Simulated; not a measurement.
A plane-wave DFT run (scalar-relativistic PAW potentials unless the input names others): input and command.

```yaml
crystal:
  lattice:
    - [0.0, 2.9876205801, 2.9876205801]
    - [2.9876205801, 0.0, 2.9876205801]
    - [2.9876205801, 2.9876205801, 0.0]
  atoms:
    - { symbol: Mg, position: [0.0, 0.0, 0.0] }
    - { symbol: Te, position: [0.5, 0.5, 0.5] }
basis:
  ecutwfc: 420
kpoints:
  mp_grid: { grid: [10, 9, 11] }
hamiltonian:
  xc: pbe
scf:
  occupations: { method: gaussian, width: 0.05 }
  max_iter: 75
output:
  forces: true
  eigenvalues: true
  stress: true
```

```bash
dft run input.yaml --threads 2 --pin off --max-ram 5120MiB --backend cpu --events-out ev --progress --plain --runs-dir out
```

Abridged log:
```
Warning: crystal.symmetry: narrowed to the stabiliser of the k-point mesh — unitary ops 48 → 2; excluded 46 operations that carry a point of the 10×9×11 mesh (shift [0, 0, 0]) off the mesh (the run samples exactly the mesh kpoints.mp_grid names, as under crystal.symmetry.detect: false, and its converged state has the mesh's symmetry, not the crystal's; ε∞, the Born charges and the force constants of a linear response (`dielectric:` by the response, `phonons.method: dfpt`) are averaged over those of the crystal's operations that the state keeps within a tolerance, where `mesh_tensors`, `unavera ...
Pseudopotentials: kind: paw
Pseudopotential: Mg, paw, valence charge 10, recommended cutoff 420 eV (normal)
Pseudopotential: Te, paw, valence charge 16, recommended cutoff 420 eV (normal)
Functional definition: PBE
Crystal: 2 atoms, lattice volume = 53.334 Å³
Basis set: ecut = 420 eV, 1037 PW (Γ), exchange–correlation on 60×60×60 points (8 copies of the dense FFT grid, shifted against one another)
Bands: 17, of which v1, the nominal top of the filled ones, is band 13 counted from 1 (12 counted from 0)
Symmetry: 2 space group operations
k-points: 496 of 990
Initial density: superposition of atomic densities (neutral atoms: chi_scale 0, normalization atom), corrected by the library's trained network
Initial wavefunctions: pseudopotential atomic-orbital guess
Functional: x = pbe(κ = 0.804, μ = 0.21951497), c = pbe(β = 0.06672455)
SCF iter   1: F=—  HF=-8905.397369 eV  |F-HF|=—  |Δ(HF+E_count)|=         —  Δρ=1.53e-3  dr2=2.07e-3  ethr=1.77e-3  ⟨swp⟩=6.0  Hψ=44561  notcnv=0
SCF iter   2: F=—  HF=-8905.395614 eV  |F-HF|=—  |Δ(HF+E_count)|=   1.75e-3  Δρ=6.37e-4  dr2=3.08e-4  ethr=7.97e-6  ⟨swp⟩=2.5  Hψ=19698  notcnv=0
SCF iter   3: F=—  HF=-8905.395686 eV  |F-HF|=—  |Δ(HF+E_count)|=   7.28e-5  Δρ=2.49e-4  dr2=4.38e-5  ethr=1.19e-6  ⟨swp⟩=2.3  Hψ=13374  notcnv=0
SCF iter   4: F=—  HF=-8905.395673 eV  |F-HF|=—  |Δ(HF+E_count)|=   1.36e-5  Δρ=9.84e-5  dr2=3.77e-6  ethr=1.68e-7  ⟨swp⟩=2.0  Hψ=12896  notcnv=0
SCF iter   5: F=-8905.395678 eV  HF=-8905.395678 eV  |F-HF|=4.75e-8  |Δ(HF+E_count)|=   5.03e-6  Δρ=1.00e-5  dr2=3.49e-8  ethr=1.45e-8  ⟨swp⟩=3.0  Hψ=13812  notcnv=0
SCF iter   6: F=-8905.395678 eV  HF=-8905.395678 eV  |F-HF|=7.80e-10  |Δ(HF+E_count)|=   5.98e-8  Δρ=2.01e-6  dr2=2.17e-9  ethr=1.34e-10  ⟨swp⟩=3.1  Hψ=34964  notcnv=0
SCF 1 converged in 6 iterations: F = -8905.395678 eV  dr2 = 2.17e-9
SCF converged after 6 iterations
Free energy (F): -8905.395678 eV
Harris-Foulkes:  -8905.395678 eV  (|F-HF|=7.80e-10)
Internal energy: -8905.395678 eV  (E = F + TS)
E sigma→0 (E₀):  -8905.395678 eV
Fermi energy:    7.771625 eV
--- Forces (eV/Å), atoms counted from 1 ---
  atom   1  Mg     0.00000000     0.00000000     0.00000000
  atom   2  Te     0.00000000     0.00000000     0.00000000
--- Stress (GPa, compression-positive) ---
       -0.005878       0.000636       0.002347
        0.000636      -0.007652       0.000479
        0.002347       0.000479      -0.004649
  P = ⅓ Tr σ = -0.0061 GPa (-0.061 kbar)
```

One setting here is unusual or wrong in general: a mesh that breaks the symmetry (kpoints.mp_grid.grid: [10, 10, 10] → [10, 9, 11]). For this cell it did little harm to the result: the run converged in 6 SCF iterations (reference: 6) with an energy at zero smearing 0.03 meV/atom below the reference's, pressure -0.01 GPa, largest force 0.000 eV/Å, gap on the mesh 0.55 eV. The program drops the symmetry operations that the mesh breaks, which leaves more k-points to solve, 496 here. A reference run from the same start on usual settings converged with pressure -0.01 GPa, largest force 0.000 eV/Å, gap on the mesh 0.45 eV.

The run took 12 s on 2 threads of Arm Neoverse V1, on a shared host, peak memory 0.62 GiB.